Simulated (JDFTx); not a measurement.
# AlP (F-43m) in JDFTx: equation of state

How stiff is AlP in PBE, and what volume does it want? The cell is scaled to several volumes.

Everything below comes from runs of JDFTx 1.7.0 (patched build). Logs are shortened: lines on timing, memory, paths and dates and some standing lists are left out, and cuts for length are marked. The log counts tension as positive stress, the text compression.

## (1) The structure

Symmetry: F-43m, No. 216, cubic system. Conventional cell: a = 5.451 Å, b = 5.451 Å, c = 5.451 Å, α = 90.00°, β = 90.00°, γ = 90.00°. P (site symmetry -43m) is surrounded by 4 Al at 2.36 Å. Around Al (site symmetry -43m) lie 4 P at 2.36 Å.

## (2) Equation of state, PBE, 19.03 Å³/atom (volume scaled by 0.94)

Contents of AlP.in:

```
lattice \
    0.0000000000     5.0453078558     5.0453078558 \
    5.0453078558     0.0000000000     5.0453078558 \
    5.0453078558     5.0453078558     0.0000000000
coords-type Lattice
ion P      0.7500000000     0.7500000000     0.7500000000 1
ion Al     0.0000000000     0.0000000000     0.0000000000 1

ion-species pseudo/P.upf
ion-species pseudo/Al.upf
elec-cutoff 22
elec-ex-corr gga-PBE
kpoint-folding 8 8 8
elec-smearing Fermi 0.0018374661
elec-n-bands 9
electronic-SCF nIterations 100 energyDiffThreshold 1e-08
electronic-minimize nIterations 30 energyDiffThreshold 1e-7
forces-output-coords Cartesian

dump-name run.$VAR
dump End Ecomponents EigStats BandEigs Kpoints Forces Stress
```

Potentials or basis: PseudoDojo-SR-PBE-0.5-standard.

Launch:

```sh
jdftx -c 1 -i AlP.in -o AlP.out
```

The program printed:

```text
*************** JDFTx 1.7.0 (patched build) ***************

Input parsed successfully to the following command list (including defaults):
[... the input with its defaults ...]

---------- Setting up symmetries ----------

Found 48 point-group symmetries of the bravais lattice
Found 24 space-group symmetries with basis
Applied RMS atom displacement 0 bohrs to make symmetries exact.

---------- Initializing the Grid ----------
R =
[            0      5.04531      5.04531  ]
[      5.04531            0      5.04531  ]
[      5.04531      5.04531            0  ]
unit cell volume = 256.858
G =
[  -0.622676   0.622676   0.622676  ]
[   0.622676  -0.622676   0.622676  ]
[   0.622676   0.622676  -0.622676  ]
Minimum fftbox size, Smin = [  32  32  32  ]
Chosen fftbox size, S = [  32  32  32  ]

---------- Exchange Correlation functional ----------
Initalized PBE GGA exchange.
Initalized PBE GGA correlation.

---------- Setting up pseudopotentials ----------
Width of ionic core gaussian charges (only for fluid interactions / plotting) set to 0

Reading pseudopotential file 'pseudo/P.upf':
  'P' pseudopotential, 'PBE' functional
  Generated using ONCVPSP code by D. R. Hamann
  5 valence electrons, 2 orbitals, 6 projectors, 1001 radial grid points, with lMax = 2
    3S    l: 0   occupation:  2.0   eigenvalue: -0.513364
    3P    l: 1   occupation:  3.0   eigenvalue: -0.202372
  Core radius for overlap checks: 1.66 bohrs.

Reading pseudopotential file 'pseudo/Al.upf':
  'Al' pseudopotential, 'PBE' functional
  Generated using ONCVPSP code by D. R. Hamann
  3 valence electrons, 2 orbitals, 6 projectors, 1001 radial grid points, with lMax = 2
    3S    l: 0   occupation:  2.0   eigenvalue: -0.284914
    3P    l: 1   occupation:  1.0   eigenvalue: -0.099668
  Core radius for overlap checks: 1.74 bohrs.

Initialized 2 species with 2 total atoms.

Folded 1 k-points by 8x8x8 to 512 k-points.

---------- Setting up k-points, bands, fillings ----------
Adding inversion symmetry to k-mesh for non-inversion-symmetric unit cell.
Reduced to 29 k-points under symmetry.
Computing the number of bands and number of electrons
Calculating initial fillings.
nElectrons:   8.000000   nBands: 9   nStates: 29

----- Setting up reduced wavefunction bases (one per k-point) -----
average nbasis = 1266.697 , ideal nbasis = 1265.963

---------- Setting up ewald sum ----------
Optimum gaussian width for ewald sums = 2.291492 bohr.
Real space sum over 1331 unit cells with max indices [  5  5  5  ]
Reciprocal space sum over 2197 terms with max indices [  6  6  6  ]

---------- Allocating electronic variables ----------
Initializing wave functions:  linear combination of atomic orbitals
Note: number of bands (9) exceeds available atomic orbitals (8)
P pseudo-atom occupations:   s ( 2 )  p ( 3 )
Al pseudo-atom occupations:   s ( 2 )  p ( 1 )
	FillingsUpdate:  mu: +0.292388694  nElectrons: 8.000000
LCAOMinimize: Iter:   0  F: -8.6696208680086144  |grad|_K:  4.337e-03  alpha:  1.000e+00
	FillingsUpdate:  mu: +0.283084174  nElectrons: 8.000000
LCAOMinimize: Iter:   1  F: -8.6818887732276693  |grad|_K:  8.030e-05  alpha:  5.320e-01  linmin: -5.905e-01  cgtest:  9.331e-01
LCAOMinimize: Encountered beta<0, resetting CG.
	FillingsUpdate:  mu: +0.283086728  nElectrons: 8.000000
LCAOMinimize: Iter:   2  F: -8.6818929645930112  |grad|_K:  1.046e-05  alpha:  5.535e-01  linmin:  2.512e-03  cgtest: -3.875e-03
	FillingsUpdate:  mu: +0.283084439  nElectrons: 8.000000
LCAOMinimize: Iter:   3  F: -8.6818930868162134  |grad|_K:  2.841e-07  alpha:  9.516e-01  linmin: -1.269e-03  cgtest:  2.344e-02
	FillingsUpdate:  mu: +0.283084665  nElectrons: 8.000000
LCAOMinimize: Iter:   4  F: -8.6818930869062267  |grad|_K:  3.366e-08  alpha:  9.496e-01  linmin:  1.974e-04  cgtest: -7.307e-04
LCAOMinimize: Converged (|Delta F|<1.000000e-06 for 2 iters).

-------- Electronic minimization -----------
Will mix electronic density at each iteration.
	FillingsUpdate:  mu: +0.283084665  nElectrons: 8.000000
	FillingsUpdate:  mu: +0.233500248  nElectrons: 8.000000
SCF: Cycle:  0   F: -8.739543951509575   dF: -5.765e-02   |Residual|: 5.805e-02   |deigs|: 1.626e-01
	FillingsUpdate:  mu: +0.232689839  nElectrons: 8.000000
SCF: Cycle:  1   F: -8.741062107191800   dF: -1.518e-03   |Residual|: 3.341e-02   |deigs|: 1.213e-02
	FillingsUpdate:  mu: +0.235074727  nElectrons: 8.000000
SCF: Cycle:  2   F: -8.741348014705572   dF: -2.859e-04   |Residual|: 4.693e-03   |deigs|: 3.327e-03
	FillingsUpdate:  mu: +0.235325787  nElectrons: 8.000000
SCF: Cycle:  3   F: -8.741366323878395   dF: -1.831e-05   |Residual|: 2.252e-03   |deigs|: 9.110e-04
	FillingsUpdate:  mu: +0.235852112  nElectrons: 8.000000
SCF: Cycle:  4   F: -8.741369111882666   dF: -2.788e-06   |Residual|: 7.592e-04   |deigs|: 5.127e-04
	FillingsUpdate:  mu: +0.235888860  nElectrons: 8.000000
SCF: Cycle:  5   F: -8.741369559004898   dF: -4.471e-07   |Residual|: 1.122e-04   |deigs|: 1.798e-04
	FillingsUpdate:  mu: +0.235889213  nElectrons: 8.000000
SCF: Cycle:  6   F: -8.741369663911170   dF: -1.049e-07   |Residual|: 4.728e-05   |deigs|: 1.460e-04
	FillingsUpdate:  mu: +0.235886757  nElectrons: 8.000000
SCF: Cycle:  7   F: -8.741369708608497   dF: -4.470e-08   |Residual|: 2.306e-05   |deigs|: 1.511e-04
	FillingsUpdate:  mu: +0.235889131  nElectrons: 8.000000
SCF: Cycle:  8   F: -8.741369720188402   dF: -1.158e-08   |Residual|: 5.135e-06   |deigs|: 1.128e-04
	FillingsUpdate:  mu: +0.235889043  nElectrons: 8.000000
SCF: Cycle:  9   F: -8.741369726610140   dF: -6.422e-09   |Residual|: 2.913e-06   |deigs|: 1.291e-04
	FillingsUpdate:  mu: +0.235889255  nElectrons: 8.000000
SCF: Cycle: 10   F: -8.741369727914387   dF: -1.304e-09   |Residual|: 1.131e-06   |deigs|: 1.263e-04
SCF: Converged (|Delta E|<1.000000e-08 for 2 iters).

Setting wave functions to eigenvectors of Hamiltonian

# Stress tensor in Cartesian coordinates [Eh/a0^3]:
[  -0.00031253            0            0  ]
[            0  -0.00031253            0  ]
[            0            0  -0.00031253  ]

# Ionic positions in lattice coordinates:
ion P   0.750000000000000   0.750000000000000   0.750000000000000 1
ion Al   0.000000000000000   0.000000000000000   0.000000000000000 1

# Forces in Cartesian coordinates:
force P  -0.000000000000000  -0.000000000000000   0.000000000000000 1
force Al  -0.000000000000000   0.000000000000000   0.000000000000000 1

# Energy components:
   Eewald =       -8.9163731314159858
       EH =        0.8774225894826126
     Eloc =       -2.9674249036754214
      Enl =        1.4314382532964764
      Exc =       -3.1857209153056054
 Exc_core =        0.5438141572864692
       KE =        3.4754742228945803
-------------------------------------
     Etot =       -8.7413697274368722
       TS =        0.0000000004775145
-------------------------------------
        F =       -8.7413697279143872

IonicMinimize: Iter:   0  F: -8.741369727914387  |grad|_K:       -nan
IonicMinimize: None of the convergence criteria satisfied after 0 iterations.

#--- Lowdin population analysis ---
# oxidation-state P -0.336
# oxidation-state Al +0.397

Dumping 'run.eigStats' ...
	eMin: -0.228382 at state 0 ( [ +0.000000 +0.000000 +0.000000 ] spin 0 )
	HOMO: +0.209175 at state 0 ( [ +0.000000 +0.000000 +0.000000 ] spin 0 )
	mu  : +0.235889
	LUMO: +0.261930 at state 20 ( [ +0.000000 +0.500000 +0.500000 ] spin 0 )
	eMax: +0.679443 at state 20 ( [ +0.000000 +0.500000 +0.500000 ] spin 0 )
	HOMO-LUMO gap: +0.052755
	Optical gap  : +0.135265 at state 20 ( [ +0.000000 +0.500000 +0.500000 ] spin 0 )
Done!
[note: mu as printed may lie anywhere between the filled and the empty levels]
```

It used 9.7 s of CPU time on 1 thread of Intel(R) Xeon(R) Platinum 8488C (Sapphire Rapids), with other jobs on the host, which was overloaded at the time.

What came out:

```
Free energy            : -237.8648 eV
Pressure               : 9.2 GPa
Band gap on the k mesh : 1.44 eV, indirect (least direct gap 3.68 eV)
Loewdin charges        : P -0.34; Al +0.40 e
```

Caveat: the empty levels aren't tightly converged.

## (3) Equation of state, PBE, 19.44 Å³/atom (volume scaled by 0.96)

Changes to AlP.in since step 2:

```diff
@@ -1,5 +1,5 @@
 lattice \
-    0.0000000000     5.0453078558     5.0453078558 \
-    5.0453078558     0.0000000000     5.0453078558 \
-    5.0453078558     5.0453078558     0.0000000000
+    0.0000000000     5.0808393635     5.0808393635 \
+    5.0808393635     0.0000000000     5.0808393635 \
+    5.0808393635     5.0808393635     0.0000000000
 coords-type Lattice
@@ -20,2 +20,2 @@
 dump-name run.$VAR
-dump End Ecomponents EigStats BandEigs Kpoints Forces Stress
+dump End Ecomponents EigStats BandEigs Kpoints Forces Stress ElecDensity Dtot KEdensity
```

Potentials or basis: PseudoDojo-SR-PBE-0.5-standard.

Launch:

```sh
jdftx -c 1 -i AlP.in -o AlP.out
```

It used 10 s of CPU time on 1 thread of Intel(R) Xeon(R) Platinum 8488C (Sapphire Rapids), on a shared host, which was overloaded at the time.

The run converged. Its results:

| Item | Value |
| --- | --- |
| Free energy | -237.9051 eV |
| Pressure | 6.8 GPa |
| Band gap on the k mesh | 1.48 eV, indirect (least direct gap 3.68 eV) |
| Loewdin charges | P -0.34; Al +0.40 e |

Caveat: the empty levels aren't tightly converged.

## (4) Equation of state, PBE, 19.84 Å³/atom (volume scaled by 0.98)

Changes to AlP.in since step 3:

```diff
@@ -1,5 +1,5 @@
 lattice \
-    0.0000000000     5.0808393635     5.0808393635 \
-    5.0808393635     0.0000000000     5.0808393635 \
-    5.0808393635     5.0808393635     0.0000000000
+    0.0000000000     5.1158807423     5.1158807423 \
+    5.1158807423     0.0000000000     5.1158807423 \
+    5.1158807423     5.1158807423     0.0000000000
 coords-type Lattice
```

Launch:

```sh
jdftx -c 1 -i AlP.in -o AlP.out
```

It used 9.8 s of CPU time on 1 thread of Intel(R) Xeon(R) Platinum 8488C (Sapphire Rapids) (shared host), which was overloaded at the time.

The run converged. Its results:

* Free energy: -237.9339 eV
* Pressure: 4.6 GPa
* Band gap on the k mesh: 1.53 eV, indirect (least direct gap 3.50 eV)
* Loewdin charges: P -0.33; Al +0.39 e

Caveat: the empty levels aren't tightly converged.

## (5) Equation of state, PBE, 20.25 Å³/atom

Changes to AlP.in since step 4:

```diff
@@ -1,5 +1,5 @@
 lattice \
-    0.0000000000     5.1158807423     5.1158807423 \
-    5.1158807423     0.0000000000     5.1158807423 \
-    5.1158807423     5.1158807423     0.0000000000
+    0.0000000000     5.1504485527     5.1504485527 \
+    5.1504485527     0.0000000000     5.1504485527 \
+    5.1504485527     5.1504485527     0.0000000000
 coords-type Lattice
```

Launch:

```sh
jdftx -c 1 -i AlP.in -o AlP.out
```

It used 12 s of CPU time on 1 thread of Intel(R) Xeon(R) Platinum 8488C (Sapphire Rapids), on a shared host, which was overloaded at the time.

Results (log left out):

```
Free energy            : -237.9523 eV
Pressure               : 2.7 GPa
Band gap on the k mesh : 1.57 eV, indirect (least direct gap 3.33 eV)
Loewdin charges        : P -0.33; Al +0.39 e
```

Caveat: the empty levels aren't tightly converged.

## (6) Equation of state, PBE, 20.65 Å³/atom (volume scaled by 1.02)

Changes to AlP.in since step 5:

```diff
@@ -1,5 +1,5 @@
 lattice \
-    0.0000000000     5.1504485527     5.1504485527 \
-    5.1504485527     0.0000000000     5.1504485527 \
-    5.1504485527     5.1504485527     0.0000000000
+    0.0000000000     5.1845584775     5.1845584775 \
+    5.1845584775     0.0000000000     5.1845584775 \
+    5.1845584775     5.1845584775     0.0000000000
 coords-type Lattice
```

Potentials or basis: PseudoDojo-SR-PBE-0.5-standard.

Launch:

```sh
jdftx -c 1 -i AlP.in -o AlP.out
```

It used 10 s of CPU time on 1 thread of Intel(R) Xeon(R) Platinum 8488C (Sapphire Rapids), on a shared host, which was overloaded at the time.

Results (log left out):

| Property | Result |
| --- | --- |
| Free energy | -237.9613 eV |
| Pressure | 0.9 GPa |
| Band gap on the k mesh | 1.60 eV, indirect (least direct gap 3.16 eV) |
| Loewdin charges | P -0.33; Al +0.39 e |

Caveat: the empty levels aren't tightly converged.

## (7) Equation of state, PBE, 21.06 Å³/atom (volume scaled by 1.04)

Changes to AlP.in since step 6:

```diff
@@ -1,5 +1,5 @@
 lattice \
-    0.0000000000     5.1845584775     5.1845584775 \
-    5.1845584775     0.0000000000     5.1845584775 \
-    5.1845584775     5.1845584775     0.0000000000
+    0.0000000000     5.2182253850     5.2182253850 \
+    5.2182253850     0.0000000000     5.2182253850 \
+    5.2182253850     5.2182253850     0.0000000000
 coords-type Lattice
```

Potentials or basis: PseudoDojo-SR-PBE-0.5-standard.

Launch:

```sh
jdftx -c 1 -i AlP.in -o AlP.out
```

The program printed:

```text
*************** JDFTx 1.7.0 (patched build) ***************

Input parsed successfully to the following command list (including defaults):
[... the input with its defaults ...]

---------- Setting up symmetries ----------

Found 48 point-group symmetries of the bravais lattice
Found 24 space-group symmetries with basis
Applied RMS atom displacement 0 bohrs to make symmetries exact.

---------- Initializing the Grid ----------
R =
[            0      5.21823      5.21823  ]
[      5.21823            0      5.21823  ]
[      5.21823      5.21823            0  ]
unit cell volume = 284.183
G =
[  -0.602042   0.602042   0.602042  ]
[   0.602042  -0.602042   0.602042  ]
[   0.602042   0.602042  -0.602042  ]
Minimum fftbox size, Smin = [  32  32  32  ]
Chosen fftbox size, S = [  32  32  32  ]

---------- Exchange Correlation functional ----------
Initalized PBE GGA exchange.
Initalized PBE GGA correlation.

---------- Setting up pseudopotentials ----------
Width of ionic core gaussian charges (only for fluid interactions / plotting) set to 0

Reading pseudopotential file 'pseudo/P.upf':
  'P' pseudopotential, 'PBE' functional
  Generated using ONCVPSP code by D. R. Hamann
  5 valence electrons, 2 orbitals, 6 projectors, 1001 radial grid points, with lMax = 2
    3S    l: 0   occupation:  2.0   eigenvalue: -0.513364
    3P    l: 1   occupation:  3.0   eigenvalue: -0.202372
  Core radius for overlap checks: 1.66 bohrs.

Reading pseudopotential file 'pseudo/Al.upf':
  'Al' pseudopotential, 'PBE' functional
[... 54 lines left out ...]
	FillingsUpdate:  mu: +0.203596588  nElectrons: 8.000000
SCF: Cycle:  5   F: -8.744930459428520   dF: -5.167e-07   |Residual|: 1.203e-04   |deigs|: 5.625e-04
	FillingsUpdate:  mu: +0.203600985  nElectrons: 8.000000
SCF: Cycle:  6   F: -8.744930550356779   dF: -9.093e-08   |Residual|: 5.937e-05   |deigs|: 3.623e-04
	FillingsUpdate:  mu: +0.203596068  nElectrons: 8.000000
SCF: Cycle:  7   F: -8.744930586381619   dF: -3.602e-08   |Residual|: 2.956e-05   |deigs|: 5.390e-04
	FillingsUpdate:  mu: +0.203598167  nElectrons: 8.000000
SCF: Cycle:  8   F: -8.744930596820170   dF: -1.044e-08   |Residual|: 5.142e-06   |deigs|: 2.249e-04
	FillingsUpdate:  mu: +0.203598328  nElectrons: 8.000000
SCF: Cycle:  9   F: -8.744930601638023   dF: -4.818e-09   |Residual|: 1.240e-06   |deigs|: 1.772e-04
	FillingsUpdate:  mu: +0.203598052  nElectrons: 8.000000
SCF: Cycle: 10   F: -8.744930602878902   dF: -1.241e-09   |Residual|: 9.864e-07   |deigs|: 1.003e-04
SCF: Converged (|Delta E|<1.000000e-08 for 2 iters).

Setting wave functions to eigenvectors of Hamiltonian

# Stress tensor in Cartesian coordinates [Eh/a0^3]:
[   2.4236e-05            0            0  ]
[            0   2.4236e-05            0  ]
[            0            0   2.4236e-05  ]

# Ionic positions in lattice coordinates:
ion P   0.750000000000000   0.750000000000000   0.750000000000000 1
ion Al   0.000000000000000   0.000000000000000   0.000000000000000 1

# Forces in Cartesian coordinates:
force P   0.000000000000000  -0.000000000000000   0.000000000000000 1
force Al   0.000000000000000  -0.000000000000000   0.000000000000000 1

# Energy components:
   Eewald =       -8.6209092337197166
       EH =        0.9454799209068331
     Eloc =       -3.2321793030168355
      Enl =        1.3960406138791743
      Exc =       -3.1335495849091410
 Exc_core =        0.5438126615015569
       KE =        3.3563743225502782
-------------------------------------
     Etot =       -8.7449306028078517
       TS =        0.0000000000710502
-------------------------------------
        F =       -8.7449306028789024

IonicMinimize: Iter:   0  F: -8.744930602878902  |grad|_K:       -nan
IonicMinimize: None of the convergence criteria satisfied after 0 iterations.

#--- Lowdin population analysis ---
# oxidation-state P -0.329
# oxidation-state Al +0.387

Dumping 'run.eigStats' ...
	eMin: -0.242778 at state 0 ( [ +0.000000 +0.000000 +0.000000 ] spin 0 )
	HOMO: +0.173044 at state 0 ( [ +0.000000 +0.000000 +0.000000 ] spin 0 )
	mu  : +0.203598
	LUMO: +0.233372 at state 20 ( [ +0.000000 +0.500000 +0.500000 ] spin 0 )
	eMax: +0.601726 at state 20 ( [ +0.000000 +0.500000 +0.500000 ] spin 0 )
	HOMO-LUMO gap: +0.060328
	Optical gap  : +0.110105 at state 0 ( [ +0.000000 +0.000000 +0.000000 ] spin 0 )
Done!
[note: mu as printed may lie anywhere between the filled and the empty levels]
```

It used 11 s of CPU time on 1 thread of Intel(R) Xeon(R) Platinum 8488C (Sapphire Rapids), on a shared host, which was overloaded at the time.

Results:

- Free energy: -237.9617 eV
- Pressure: -0.7 GPa
- Band gap on the k mesh: 1.64 eV, indirect (least direct gap 3.00 eV)
- Loewdin charges: P -0.33; Al +0.39 e

Caveat: the empty levels aren't tightly converged.

## (8) Equation of state, PBE, 21.46 Å³/atom (volume scaled by 1.06)

Changes to AlP.in since step 7:

```diff
@@ -1,5 +1,5 @@
 lattice \
-    0.0000000000     5.2182253850     5.2182253850 \
-    5.2182253850     0.0000000000     5.2182253850 \
-    5.2182253850     5.2182253850     0.0000000000
+    0.0000000000     5.2514633855     5.2514633855 \
+    5.2514633855     0.0000000000     5.2514633855 \
+    5.2514633855     5.2514633855     0.0000000000
 coords-type Lattice
```

Launch:

```sh
jdftx -c 1 -i AlP.in -o AlP.out
```

It used 11 s of CPU time on 1 thread of Intel(R) Xeon(R) Platinum 8488C (Sapphire Rapids), with other jobs on the host, which was overloaded at the time.

Results (log left out):

```
Free energy            : -237.9544 eV
Pressure               : -2.2 GPa
Band gap on the k mesh : 1.68 eV, indirect (least direct gap 2.84 eV)
Loewdin charges        : P -0.33; Al +0.39 e
```

Caveat: the empty levels aren't tightly converged.

## (9) Equation of state, PBE

Potentials or basis: PseudoDojo-SR-PBE-0.5-standard.

This step only gathers the single runs of the series.

Results:

- Equilibrium volume: 20.87 Å³/atom
- Bulk modulus: 82 GPa
- Pressure derivative of the bulk modulus: 4.1

Energy against volume, from the lowest point:
```csv
volume (Å³/atom),energy (meV/atom)
19.031,48.45
19.436,28.28
19.841,13.87
20.246,4.68
20.651,0.20
21.056,0.00
21.461,3.66
```

Caveat: the empty levels aren't tightly converged.
